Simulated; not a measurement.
**Calculated quadrupolar parameters for Rb2H4Pd**

The cell is a computed structure from the Materials Project (it need not be an observed phase).

```xyz
14
Lattice="5.8662 0.0000 0.0000 0.0000 5.8662 0.0000 0.0000 0.0000 8.5709" Properties=species:S:1:pos:R:3 pbc="T T T"
Rb    0.0000    2.9331    2.1427
Rb    2.9331    0.0000    6.4282
Rb    0.0000    2.9331    6.4282
Rb    2.9331    0.0000    2.1427
H     2.9331    2.9331    2.6380
H     0.0000    0.0000    6.9234
H     2.9331    2.9331    5.9329
H     0.0000    0.0000    1.6475
H     1.7669    4.0993    4.2855
H     4.0993    1.7669    4.2855
H     1.1662    1.1662    0.0000
H     4.7000    4.7000    0.0000
Pd    2.9331    2.9331    4.2855
Pd    0.0000    0.0000    0.0000
```

Sites (sets of like atoms) are named by element and the number of their first atom in this list.

Computed with an electronic-structure code: DFT, r2SCAN, plane waves and PAW, scalar-relativistic, 500 eV cutoff, Γ-centred 5×5×4 k-points, Fermi–Dirac smearing 0.05 eV.

C_Q = eQV_zz/h, which is 24.18 MHz for Q = 1 b and V_zz = 10²¹ V/m²; η = (V_xx − V_yy)/V_zz. Directions are in the Cartesian axes of the cell vectors above, for the atom listed; none is given where the gradient is under 0.02 or η is above 0.95.

| site | first atom | first shell | V_zz (10²¹ V/m²) | η | direction of V_zz (x, y, z) |
| --- | --- | --- | --- | --- | --- |
| Rb | 1 | 8 H at 2.97–3.01 Å | 1.83 | 0.00 | 0.00 0.00 1.00 |
| H5 | 5 | 1 Pd at 1.65 Å; also 4 Rb at 2.97 Å | 0.97 | 0.06 | 0.00 0.00 1.00 |
| H9 | 9 | 1 Pd at 1.65 Å; also 4 Rb at 3.01 Å | 0.97 | 0.06 | 0.71 -0.71 0.00 |
| Pd | 13 | 4 H at 1.65 Å | 22.1 | 0.01 | 0.71 0.71 0.00 |

An axis of threefold or higher order runs through Rb, so V_zz lies along it and η is zero. At H5 and H9 V_zz points along its bond to Pd (within 1°) in each case.

Without spin–orbit coupling (the program notes it for Pd and Rb) the gradients can shift by some per cent, and by up to a factor of two, as the program warns. With these PAW files V_zz is typically within 2 to 3 % of all-electron values, but misses above 10 % occur on Pd.

Timing: the run behind this (14 atoms in its input) took 50 s (wall time) on one thread of Arm Neoverse V1. The command was `dft run input.yaml --threads 1 --pin off --max-ram 2560MiB --backend cpu --events-out ev --progress --plain --runs-dir out`. The host was shared with other jobs. The program was a development build.
